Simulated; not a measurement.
The system is Ti2Ag.

```
CELL_PARAMETERS angstrom
-1.47266 1.47266 5.91196
1.47266 -1.47266 5.91196
1.47266 1.47266 -5.91196
ATOMIC_POSITIONS crystal
Ag 0.00000 0.00000 0.00000
Ti 0.67151 0.67151 0.00000
Ti 0.32849 0.32849 0.00000
```

The cell comes from a database or a generator and needn't be the stable form of this composition.

```yaml
Program: an electronic-structure code
Task: single point
Functional: PBE
Potentials_or_basis: built-in PAW
Cutoff: "420 eV (not typed: the program's choice for these potentials)"
k_mesh: 13 × 13 × 13
Occupations: fermi-dirac, width 0.05 eV
Spin: no spin polarisation
```

On this cell: pressure 1.9 GPa; largest force 0.049 eV/Å; band gap on the k mesh none (metal or under the smearing width).

The same run follows on a disturbed copy (atoms moved at random, drawn with an rms of 0.05 Å):

```
CELL_PARAMETERS angstrom
-1.47266 1.47266 5.91196
1.47266 -1.47266 5.91196
1.47266 1.47266 -5.91196
ATOMIC_POSITIONS crystal
Ag 0.99293 0.98474 0.97174
Ti 0.67932 0.65597 0.99808
Ti 0.33166 0.31928 0.99689
```

Problem. What does the disturbed cell give?

Solution. The energy (extrapolated to zero smearing) moves by +5.9 meV/atom; pressure 1.9 GPa; largest force 0.391 eV/Å; band gap on the k mesh none (metal or under the smearing width).

Forces in eV/Å, atoms in the order of the input:
```
Ag   0.074  0.176 -0.302
Ti   0.024 -0.185  0.344
Ti  -0.098  0.009 -0.042
```

Stress tensor (GPa, compression positive):
```
 1.82  0.01 -0.18
 0.01  1.79  0.00
-0.18  0.00  2.15
```

Of two timed runs behind this (PBE single point; inputs of 3 atoms), the shorter took 4.3 s of wall time and the longer 40 s, on 2 threads of Intel Xeon at 2.7 GHz. Launch command: `dft run input.yaml --threads 2 --pin off --max-ram 5120MiB --backend cpu --events-out ev --progress --plain --runs-dir out`. The hosts were shared, and the program was a development build.
